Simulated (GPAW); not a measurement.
A run of GPAW 26.7.0 is set up as follows.

Contents of run.py:

```python
from ase import Atoms
from ase.filters import FrechetCellFilter
from ase.io import write
from ase.optimize import BFGS
from gpaw import GPAW, PW, setup_paths

setup_paths.insert(0, '.')

atoms = Atoms(['Hf', 'S', 'S'],
              cell=[[3.63966418, 0.0, 0.0],
                    [-1.81983209, 3.1520416411, 0.0],
                    [0.0, 0.0, 6.05556247]],
              scaled_positions=[[0.0, 0.0, 0.0],
                                [0.3333333333, 0.6666666667, 0.23604795],
                                [0.6666666667, 0.3333333333, 0.76395205]],
              pbc=True)

calc = GPAW(mode=PW(600),
            xc='PBEsol',
            kpts={'size': (8, 8, 5), 'gamma': True},
            occupations={'name': 'fermi-dirac', 'width': 0.05},
            nbands=24,
            convergence={'density': 1e-05, 'forces': 0.0001},
            maxiter=150,
            txt='gpaw.txt')
atoms.calc = calc
opt = BFGS(FrechetCellFilter(atoms), trajectory='relax.traj', logfile='-')
done = opt.run(fmax=0.01, steps=100)
calc.write('gs.gpw')
write('result.traj', atoms)
print('Converged:', done)
print('Cell:', atoms.cell.cellpar().round(4))
print('Volume:', round(atoms.get_volume(), 4))
print(atoms.get_scaled_positions().round(5))
```

Potentials or basis: PAW data sets generated in the run's folder for this functional, pw.

The run is started by

```console
$ gpaw-setup -f PBEsol Hf S
$ OMP_NUM_THREADS=1 python run.py
```

Task: Estimate the relaxed volume.

Result: 22.13 Å³/atom.

Task: What does it give for the band gap on the k mesh?

Result: 0.96 eV, indirect (least direct gap 1.78 eV).

Task: What does it give for the space group after relaxing (to 0.05 Å)?

Result: P-3m1 (No. 164).

Task: Estimate the relaxed cell.

Result: a = 3.596 Å, b = 3.596 Å, c = 5.928 Å, α = 90.00°, β = 90.00°, γ = 120.00°.

Final structure:
```xyz
3
Lattice="3.5959 0.0000 0.0000 -1.7979 3.1141 0.0000 0.0000 0.0000 5.9278" Properties=species:S:1:pos:R:3 pbc="T T T"
Hf    0.0000    0.0000    0.0000
S     0.0000    2.0761    1.4510
S     1.7979    1.0380    4.4768
```

Caveat: the real-space grid changes only in steps as the cell moves; spin-orbit coupling is left out, which moves the levels of the heavy elements; an odd mesh through Γ misses points on the zone boundary, where band edges often lie; this functional lacks dispersion, which binds the layers, so the pressure and a relaxed spacing across them are unreliable.

Timing: the PBEsol cell relaxation behind this (3 atoms in its input) took 6.9 min on one thread of Arm Neoverse V2. The host was shared, so the time is rough.
